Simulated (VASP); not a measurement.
Cu3Ge: single point with PBEsol

The system is Cu3Ge.

```
Cu Ge
1.0
     4.16451    0.00000    0.00000
     0.00000    5.21761    0.00000
     0.00000    0.00000    4.51698
Cu Ge
6 2
Direct
  0.00000 0.50000 0.16626
  0.50000 0.00000 0.83374
  0.50000 0.24862 0.33668
  0.50000 0.75138 0.33668
  0.00000 0.25138 0.66332
  0.00000 0.74862 0.66332
  0.50000 0.50000 0.82725
  0.00000 0.00000 0.17275
```

The cell comes from a database or a generator and needn't be the stable form of this composition.

```json
{
  "Program": "VASP 6.6.1",
  "Task": "single point",
  "Functional": "PBEsol",
  "Potentials or basis": "VASP PAW PBE potentials, release 64 (Cu, Ge_d)",
  "Cutoff": "700 eV",
  "k mesh": "8 × 8 × 8",
  "Occupations": "gaussian, width 0.1 eV",
  "Spin": "no spin polarisation"
}
```

The pressure is 0.0 GPa and the largest force is 0.004 eV/Å. The band gap on the k mesh is none (metal or under the smearing width).

Forces in eV/Å, atoms in the order of the input:
```
Cu   0.000  0.000  0.004
Cu   0.000  0.000 -0.004
Cu   0.000  0.000 -0.002
Cu   0.000  0.000 -0.002
Cu   0.000  0.000  0.002
Cu   0.000  0.000  0.002
Ge   0.000  0.000  0.002
Ge   0.000  0.000 -0.002
```

Levels at points of the mesh, in eV from the Fermi level:
| k point | band 43 | band 44 | band 45 | band 46 | band 47 | band 48 | band 49 | band 50 | band 51 | band 52 |
| --- | --- | --- | --- | --- | --- | --- | --- | --- | --- | --- |
| (0.00, 0.00, 0.00) | -2.24 | -1.98 | -1.60 | -0.87 | 0.65 | 1.26 | 1.63 | 2.40 | 2.53 | 3.83 |
| (0.50, 0.00, 0.00) | -1.95 | -1.95 | -1.55 | -1.55 | -1.15 | -1.15 | 1.57 | 1.57 | 4.58 | 4.58 |
| (0.00, 0.50, 0.00) | -1.16 | -1.16 | -0.36 | -0.36 | -0.31 | -0.31 | 1.30 | 1.30 | 2.95 | 2.95 |
| (0.50, 0.50, 0.00) | -2.36 | -2.36 | 0.02 | 0.02 | 0.35 | 0.35 | 1.35 | 1.35 | 2.63 | 2.63 |
| (0.00, 0.00, 0.50) | -1.91 | -1.66 | -1.58 | -0.63 | 0.17 | 0.21 | 0.94 | 2.07 | 3.82 | 4.65 |
| (0.50, 0.00, 0.50) | -2.33 | -2.33 | -1.93 | -1.93 | -1.79 | -1.79 | 0.88 | 0.88 | 2.55 | 2.55 |
| (0.00, 0.50, 0.50) | -2.34 | -2.34 | 0.80 | 0.80 | 1.17 | 1.17 | 2.36 | 2.36 | 2.45 | 2.45 |
| (0.50, 0.50, 0.50) | -2.31 | -2.31 | -2.16 | -2.16 | -2.12 | -2.12 | 5.22 | 5.22 | 5.38 | 5.38 |

Wall time 14 min on 1 thread of AMD EPYC 9R45 96-Core Processor (Zen 5), with other jobs on the host, peak memory 0.8 GiB.

Caveat: the PAW data sets were made with another functional, which shifts forces and pressure a little.
